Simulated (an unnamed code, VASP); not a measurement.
## Sr8Cd8F in two plane-wave programs

One calculation is typed for both programs; each brings its own data sets and cutoff. How far apart do they land? The structure shown is the end of the VASP relaxation below.

Calculated with the unnamed code; plane waves, with VASP 6.6.1 beside it; single point at PBEsol.

## Step 1: Set-up

The cell holds 17 atoms: 8 Sr, 8 Cd and 1 F. Cell: a = 8.006 Å, b = 5.661 Å, c = 23.492 Å, α = 90.0°, β = 90.0°, γ = 90.0°. It derives from SrCd, repeated 2×1×1. The (1 1 0) slab of SrCd, cut from the database cell (so at first; earlier steps may have moved the atoms). Vacuum lies along c.

## Step 2: VASP: relaxation, PBEsol

This run makes the geometry at which the two programs are then compared.

Lines of VASP's logs that name or quote its potential files are left out.

File INCAR:

```
SYSTEM = Sr8Cd8F
PREC = Normal
ENCUT = 400
EDIFF = 1E-05
NELM = 120
ISMEAR = 0
SIGMA = 0.1
LREAL = Auto
ALGO = Fast
GGA = PS
NBANDS = 121
ISPIN = 2
MAGMOM = 0 0 0 0 0 0 0 0 0 0 0 0 0 0 0.6 0.6 0.6
LORBIT = 11
LWAVE = .FALSE.
LCHARG = .FALSE.
NCORE = 3
IBRION = 2
NSW = 50
ISIF = 2
EDIFFG = -0.04
POTIM = 0.4
MAXMIX = 40
ISYM = 0
```

File POSCAR:

```
Sr8Cd8F
1.0
    8.0060000000      0.0000000000      0.0000000000
    0.0000000000      5.6610968902      0.0000000000
    0.0000000000      0.0000000000     23.4916453353
Sr Cd F
8 8 1
Selective dynamics
Direct
    0.2500000000      0.0000000000      0.3192624400  F F F
    0.7500000000      0.0000000000      0.3192624400  F F F
    0.2500000000      0.5000000000      0.4397541500  F F F
    0.7500000000      0.5000000000      0.4397541500  F F F
    0.2481602446     -0.0005755420      0.5598353898  T T T
    0.7514959935      0.0001403336      0.5599968621  T T T
    0.2480466938      0.4990913696      0.6807444920  T T T
    0.7493115091      0.5045717777      0.6815946514  T T T
    0.0000000000      0.5000000000      0.3192624400  F F F
    0.5000000000      0.5000000000      0.3192624400  F F F
    0.0000000000      0.0000000000      0.4397541500  F F F
    0.5000000000      0.0000000000      0.4397541500  F F F
   -0.0012840529      0.4941775412      0.5603884239  T T T
    0.5002723310      0.4956639073      0.5596641737  T T T
   -0.0001799742     -0.0033376981      0.6806538962  T T T
    0.5002385287      0.0001257221      0.6803065202  T T T
    0.2514832577      0.0864817230      0.7430180582  T T T
```

File KPOINTS:

```
Automatic mesh
0
Gamma
2 3 1
0 0 0
```

Potentials, in the order of the species: Sr_sv, Cd and F (PBE family, release 64).

Command:

```bash
> mpirun -np 3 vasp_std
```

Numbers of over 12 decimals in the logs are rounded to 6 here.

The program printed:

```text
[banner, memory and clock lines left out]
running    3 mpi-ranks, on    1 nodes
 distrk:  each k-point on    3 cores,    1 groups
 distr:  one band on    3 cores,    1 groups

 POSCAR found type information on POSCAR SrCdF
 POSCAR found :  3 types and      17 ions
|                                                                             |
|               ----> ADVICE to this user running VASP <----                  |
|                                                                             |
|     You enforced a specific xc type in the INCAR file but a different       |
|     [... a line on the potential file left out ...]
|     I HOPE YOU KNOW WHAT YOU ARE DOING!                                     |
|                                                                             |

 LDA part: xc-table for (Slater+PW92), standard interpolation
 POSCAR, INCAR and KPOINTS ok, starting setup
 FFT: planning ... GRIDC
 FFT: planning ... GRID_SOFT
 FFT: planning ... GRID
 WAVECAR not read
 entering main loop
       N       E                     dE             d eps       ncg     rms          rms(c)
DAV:   1     0.121596968641E+04    0.12160E+04   -0.72974E+04  2160   0.104E+03
DAV:   2     0.696196912821E+02   -0.11463E+04   -0.11138E+04  2170   0.312E+02
DAV:   3    -0.268598743061E+02   -0.96480E+02   -0.95375E+02  2352   0.746E+01
DAV:   4    -0.345579869168E+02   -0.76981E+01   -0.76071E+01  3128   0.157E+01
DAV:   5    -0.352135245721E+02   -0.65554E+00   -0.65536E+00  3040   0.324E+00    0.484E+01
RMM:   6    -0.313754280489E+02    0.38381E+01   -0.10497E+01  1984   0.779E+00    0.252E+01
RMM:   7    -0.324257137935E+02   -0.10503E+01   -0.31874E+00  2008   0.340E+00    0.149E+01
RMM:   8    -0.322614686236E+02    0.16425E+00   -0.11533E+00  2152   0.198E+00    0.109E+01
RMM:   9    -0.310400524268E+02    0.12214E+01   -0.35432E-01  2213   0.122E+00    0.315E+00
RMM:  10    -0.310498686993E+02   -0.98163E-02   -0.75519E-02  2384   0.515E-01    0.175E+00
RMM:  11    -0.310944929081E+02   -0.44624E-01   -0.32663E-02  2428   0.318E-01    0.106E+00
RMM:  12    -0.311951257961E+02   -0.10063E+00   -0.28607E-02  2504   0.284E-01    0.421E-01
RMM:  13    -0.312648509587E+02   -0.69725E-01   -0.13646E-02  3003   0.165E-01    0.340E-01
RMM:  14    -0.313364680649E+02   -0.71617E-01   -0.11408E-02  3027   0.130E-01    0.312E-01
[...]
RMM:  26    -0.316845862019E+02   -0.76978E-03   -0.95596E-05  1679   0.901E-03    0.655E-03
RMM:  27    -0.316850230288E+02   -0.43683E-03   -0.66739E-05  1426   0.689E-03    0.478E-03
RMM:  28    -0.316852445222E+02   -0.22149E-03   -0.38393E-05  1258   0.543E-03    0.329E-03
RMM:  29    -0.316853549446E+02   -0.11042E-03   -0.19791E-05  1073   0.441E-03    0.244E-03
RMM:  30    -0.316854024658E+02   -0.47521E-04   -0.85912E-06   904   0.353E-03    0.174E-03
RMM:  31    -0.316854482544E+02   -0.45789E-04   -0.79820E-06   912   0.330E-03    0.118E-03
RMM:  32    -0.316854646402E+02   -0.16386E-04   -0.52251E-06   764   0.274E-03    0.851E-04
RMM:  33    -0.316854686430E+02   -0.40028E-05   -0.22453E-06   671   0.245E-03
   1 F= -.31685469E+02 E0= -.31660188E+02  d E =-.316855E+02  mag=    -0.0013
[...]
WARNING in EDDRMM: call to ZHEGV failed, returncode =   6  3     74
[... from here on, the cycles between the ionic steps are left out ...]
  20 F= -.32120476E+02 E0= -.32086337E+02  d E =-.624194E-02  mag=     0.0063
  21 F= -.32121130E+02 E0= -.32087022E+02  d E =-.689579E-02  mag=     0.0018
  22 F= -.32124143E+02 E0= -.32090070E+02  d E =-.301325E-02  mag=    -0.0022
[...]
WARNING in EDDRMM: call to ZHEGV failed, returncode =   8  4     62
[...]
WARNING in EDDRMM: call to ZHEGV failed, returncode =   6  3     89
[...]
WARNING in EDDRMM: call to ZHEGV failed, returncode =   8  4     74
[...]
WARNING in EDDRMM: call to ZHEGV failed, returncode =   8  4     93
  23 F= -.32127141E+02 E0= -.32093116E+02  d E =-.601052E-02  mag=     0.0008
[...]
WARNING in EDDRMM: call to ZHEGV failed, returncode =   6  3     60
  24 F= -.32129383E+02 E0= -.32095476E+02  d E =-.825307E-02  mag=    -0.0015
 curvature: -21.28 expect dE=-0.138E-01 dE for cont linesearch -0.513E-04
 trial: gam= 0.13730 g(F)=  0.646E-03 g(S)=  0.000E+00 ort =-0.107E-03 (trialstep = 0.518E+01)
 search vector abs. value=  0.706E-03
 bond charge predicted
       N       E                     dE             d eps       ncg     rms          rms(c)
DAV:   1    -0.321262068679E+02    0.31727E-02   -0.45161E+00  2114   0.486E+00    0.374E-01
RMM:   2    -0.321189319118E+02    0.72750E-02   -0.70930E-02  2019   0.584E-01    0.390E-01
RMM:   3    -0.321268784850E+02   -0.79466E-02   -0.84393E-03  2128   0.199E-01    0.179E-01
RMM:   4    -0.321307807155E+02   -0.39022E-02   -0.36951E-03  2259   0.112E-01    0.156E-01
RMM:   5    -0.321306708288E+02    0.10989E-03   -0.10061E-03  2325   0.504E-02    0.134E-01
RMM:   6    -0.321300941765E+02    0.57665E-03   -0.47387E-04  2156   0.356E-02    0.639E-02
RMM:   7    -0.321299654488E+02    0.12873E-03   -0.23608E-04  2135   0.282E-02    0.316E-02
RMM:   8    -0.321305937058E+02   -0.62826E-03   -0.10605E-04  1936   0.156E-02    0.273E-02
RMM:   9    -0.321309618420E+02   -0.36814E-03   -0.73096E-05  1811   0.125E-02    0.151E-02
RMM:  10    -0.321311705927E+02   -0.20875E-03   -0.49065E-05  1556   0.982E-03    0.820E-03
RMM:  11    -0.321312099853E+02   -0.39393E-04   -0.17269E-05  1194   0.607E-03    0.605E-03
RMM:  12    -0.321312672714E+02   -0.57286E-04   -0.16456E-05  1190   0.527E-03    0.347E-03
RMM:  13    -0.321312926156E+02   -0.25344E-04   -0.89972E-06  1003   0.410E-03    0.218E-03
RMM:  14    -0.321313074210E+02   -0.14805E-04   -0.67825E-06   887   0.334E-03    0.170E-03
RMM:  15    -0.321313057126E+02    0.17084E-05   -0.38681E-06   830   0.298E-03
  25 F= -.32131306E+02 E0= -.32097280E+02  d E =-.192245E-02  mag=     0.0037
 trial-energy change:   -0.001922  1 .order   -0.001963   -0.003271   -0.000655
 step:   6.6496(harm=  6.4744)  dis= 0.01022  next Energy=   -32.131398 (dE=-0.201E-02)
 reached required accuracy - stopping structural energy minimisation
```

Hardware: 3 MPI ranks of Intel Xeon 6975P-C (Granite Rapids), shared host.

From OUTCAR (step 2):

```text
ion  position               nearest neighbor table
   1  0.250  0.000  0.319-   9 3.47  10 3.47   9 3.47  10 3.47  11 3.47  12 3.47   2 4.00   2 4.00
                             3 4.00   3 4.00
   2  0.750  0.000  0.319-   9 3.47  10 3.47   9 3.47  10 3.47  11 3.47  12 3.47   1 4.00   1 4.00
                             4 4.00   4 4.00
   3  0.250  0.500  0.440-  14 3.46  12 3.47  11 3.47  11 3.47  12 3.47  10 3.47   9 3.47  13 3.48
                             5 3.99   5 4.00   4 4.00   4 4.00   1 4.00   1 4.00
   4  0.750  0.500  0.440-  14 3.45  13 3.46  11 3.47  12 3.47  11 3.47  12 3.47   9 3.47  10 3.47
                             6 4.00   6 4.00   3 4.00   3 4.00   2 4.00   2 4.00
   5  0.248  0.999  0.560-  13 3.44  11 3.45  14 3.46  15 3.47  12 3.47  16 3.48  13 3.49  14 3.49
                             6 3.98   3 3.99   3 4.00   7 4.01   7 4.01   6 4.03
   6  0.751  0.000  0.560-  13 3.43  14 3.45  11 3.46  15 3.46  12 3.47  16 3.47  13 3.48  14 3.49
                             5 3.98   4 4.00   4 4.00   8 4.00   5 4.03   8 4.04
   7  0.248  0.499  0.681-  17 2.76  15 3.45  13 3.46  15 3.47  16 3.47  16 3.48  14 3.49   8 3.99
                             5 4.01   5 4.01   8 4.01
   8  0.749  0.505  0.682-  15 3.43  16 3.44  13 3.48  16 3.48  14 3.49  15 3.51   7 3.99   6 4.00
                             7 4.01   6 4.04
   9  0.000  0.500  0.319-   1 3.47   2 3.47   1 3.47   2 3.47   3 3.47   4 3.47
  10  0.500  0.500  0.319-   1 3.47   2 3.47   1 3.47   2 3.47   3 3.47   4 3.47
  11  0.000  0.000  0.440-   5 3.45   6 3.46   3 3.47   4 3.47   3 3.47   4 3.47   1 3.47   2 3.47

 Found      4 irreducible k-points:

   k-points           NKPTS =      4   k-points in BZ     NKDIM =      4   number of bands    NBANDS=    121

   dimension x,y,z NGX =    40 NGY =   28 NGZ =  120
   dimension x,y,z NGXF=    80 NGYF=   56 NGZF=  240

   ENCUT  =  400.0 eV  29.40 Ry    5.42 a.u.  13.06  9.23 38.31*2*pi/ulx,y,z

   NELECT =     183.0000    total number of electrons

 k-points in reciprocal lattice and weights: Automatic mesh
   0.00000000  0.00000000  0.00000000       0.167
   0.50000000  0.00000000  0.00000000       0.167
   0.00000000  0.33333333  0.00000000       0.333
   0.50000000  0.33333333  0.00000000       0.333

 average (electrostatic) potential at core
       1 -42.3610       2 -42.3531       3 -41.9136       4 -41.9861       5 -41.7761
       6 -41.8641       7 -42.1282       8 -42.3353       9 -42.1372      10 -42.1371
      11 -42.1602      12 -42.1606      13 -42.0940      14 -42.0944      15 -42.2296
      16 -42.2283      17 -80.3746

 E-fermi :  -0.2965

 spin component 1
 k-point     1 :       0.0000    0.0000    0.0000
  band No.  band energies     occupation
    ...
     89      -0.8316      1.00000
     90      -0.7411      1.00000
     91      -0.5316      0.99956
     92      -0.4983      0.99784
     93      -0.3235      0.64867
     94      -0.2670      0.33823
     95      -0.1956      0.07667
     96      -0.1208      0.00647
     97       0.5110      0.00000
     98       0.5151      0.00000
    ...

 k-point     2 :       0.5000    0.0000    0.0000
  band No.  band energies     occupation
    ...
     88      -0.5438      0.99976
     89      -0.4177      0.95669
     90      -0.4064      0.93985
     91      -0.3394      0.72784
     92      -0.2995      0.51668
     93      -0.2876      0.44974
     94      -0.2140      0.12164
     95       0.1914      0.00000
     96       0.2205      0.00000
     97       0.3351      0.00000
    ...

 k-point     3 :       0.0000    0.3333    0.0000
  band No.  band energies     occupation
    ...
     88      -1.4593      1.00000
     89      -1.0830      1.00000
     90      -0.8091      1.00000
     91      -0.6158      1.00000
     92      -0.4789      0.99505
     93      -0.0854      0.00142
     94       0.0751      0.00000
     95       0.1666      0.00000
     96       0.2393      0.00000
     97       0.5367      0.00000
    ...

 k-point     4 :       0.5000    0.3333    0.0000
  band No.  band energies     occupation
    ...
     86      -1.6379      1.00000
     87      -1.0674      1.00000
     88      -1.0486      1.00000
     89      -0.9245      1.00000
     90      -0.8091      1.00000
     91      -0.2113      0.11410
     92      -0.0987      0.00257
     93      -0.0403      0.00015
     94       0.0167      0.00000
     95       0.1651      0.00000
    ...

 spin component 2
 k-point     1 :       0.0000    0.0000    0.0000
  band No.  band energies     occupation
    ...
     89      -0.8314      1.00000
     90      -0.7407      1.00000
     91      -0.5314      0.99955
     92      -0.4981      0.99782
     93      -0.3231      0.64673
     94      -0.2667      0.33654
     95      -0.1951      0.07581
     96      -0.1205      0.00639
     97       0.5112      0.00000
     98       0.5153      0.00000
    ...

 k-point     2 :       0.5000    0.0000    0.0000
  band No.  band energies     occupation
    ...
     88      -0.5435      0.99976
     89      -0.4173      0.95618
     90      -0.4062      0.93952
     91      -0.3391      0.72671
     92      -0.2992      0.51538
     93      -0.2873      0.44839
     94      -0.2136      0.12057
     95       0.1919      0.00000
     96       0.2209      0.00000
     97       0.3354      0.00000
    ...

  Total       -5.7020258     -3.7771409     -3.3024534      0.0024473      0.2065481      0.0040566
  in kB       -8.5804517     -5.6838704     -4.9695570      0.0036826      0.3108152      0.0061044
  external PRESSURE =      -6.4112930 kB  Pullay stress =       0.0000000 kB

  energy-cutoff  :      400.00
  volume of cell :     1064.71
      direct lattice vectors                 reciprocal lattice vectors
     8.006000000  0.000000000  0.000000000     0.124906320  0.000000000  0.000000000
     0.000000000  5.661096890  0.000000000     0.000000000  0.176644212  0.000000000
     0.000000000  0.000000000 23.491645335     0.000000000  0.000000000  0.042568325

 POSITION                                       TOTAL-FORCE (eV/Angst)
 -----------------------------------------------------------------------------------
      2.00150      0.00000      7.50000        -0.000436     -0.002295     -0.038624
      6.00450      0.00000      7.50000        -0.000387      0.005014     -0.005480
      2.00150      2.83055     10.33055        -0.000184     -0.036256     -0.097055
      6.00450      2.83055     10.33055        -0.000819     -0.029264     -0.039056
      2.00222      5.58612     13.10428        -0.003071     -0.007480      0.014494
      6.00386      5.61339     13.11458         0.001334      0.028513      0.013065
      1.99970      2.81045     16.19260         0.002198      0.018599     -0.008538
      6.00372      2.87139     15.98173         0.002380      0.025709     -0.005057
      0.00000      2.83055      7.50000        -0.012971     -0.007275      0.229927
      4.00300      2.83055      7.50000         0.012240     -0.007163      0.229967
      0.00000      0.00000     10.33055         0.003993      0.002235     -0.156412
      4.00300      0.00000     10.33055        -0.004674      0.001812     -0.157724
      0.11084      2.72517     13.34402         0.007146      0.009108     -0.006625
      3.89169      2.72572     13.34557        -0.006091      0.010677     -0.005941
      7.86756      0.02788     15.70560        -0.004368      0.007644      0.020227
      4.14235      0.03061     15.70712         0.006134      0.002116      0.018589
      2.00620      0.69856     17.01085        -0.002424     -0.021695     -0.005757
 -----------------------------------------------------------------------------------
    total drift:                                0.007256      0.041390     -0.016548

  FREE ENERGIE OF THE ION-ELECTRON SYSTEM (eV)
  ---------------------------------------------------
  free  energy   TOTEN  =       -32.1313057126 eV

  energy  without entropy=      -32.0632540470  energy(sigma->0) =      -32.09727988

 reached required accuracy - stopping structural energy minimisation

 total charge
# of ion       s       p       d       tot
------------------------------------------
    1        2.047   5.696   0.179   7.921
    2        2.046   5.696   0.180   7.922
    3        2.039   5.710   0.200   7.949
    4        2.038   5.707   0.199   7.944
    5        2.039   5.717   0.212   7.968
    6        2.037   5.714   0.218   7.968
    7        2.035   5.712   0.208   7.954
    8        2.044   5.704   0.196   7.943
    9        0.641   0.214   9.456  10.312
   10        0.641   0.214   9.456  10.311
   11        0.627   0.259   9.444  10.330
   12        0.627   0.259   9.444  10.330
   13        0.614   0.256   9.448  10.319
   14        0.614   0.257   9.448  10.319
   15        0.641   0.212   9.466  10.319
   16        0.641   0.212   9.466  10.319
   17        1.776   4.319   0.000   6.095
--------------------------------------------------
tot         23.146  51.858  77.221 152.224

 magnetization (x)
# of ion       s       p       d       tot
------------------------------------------
    1        0.000   0.000   0.000   0.000
    2        0.000   0.000   0.000   0.000
    3        0.000   0.000   0.000   0.000
    4        0.000   0.000   0.000   0.000
    5       -0.000   0.000   0.000   0.000
    6        0.000   0.000   0.000   0.000
    7        0.000   0.000   0.000   0.000
    8        0.000   0.000   0.000   0.000
    9       -0.000   0.000  -0.000   0.000
   10       -0.000   0.000  -0.000   0.000
   11       -0.000   0.000  -0.000   0.000
   12       -0.000   0.000  -0.000   0.000
   13       -0.000   0.000  -0.000   0.000
   14       -0.000   0.000  -0.000   0.000
   15        0.000   0.000  -0.000   0.000
   16        0.000   0.000  -0.000   0.000
   17        0.000  -0.000   0.000   0.000
--------------------------------------------------
tot          0.000   0.000   0.000   0.000

[... 2 further parts left out ...]
```

(Continued in part 2 of 2.)

[Lines on the potential files, build, host, timing and source positions are cut from VASP's logs without a mark.]

[Logs are printed without paths, hosts, clocks, repeated set-up lines and the standing remarks that a program may print on its own settings, such as how far it seeks lower states.]

[Hosts, paths, dates, database ids (printed as entryN), source tags and the programs' standing remarks are cut or masked in the printed files.]
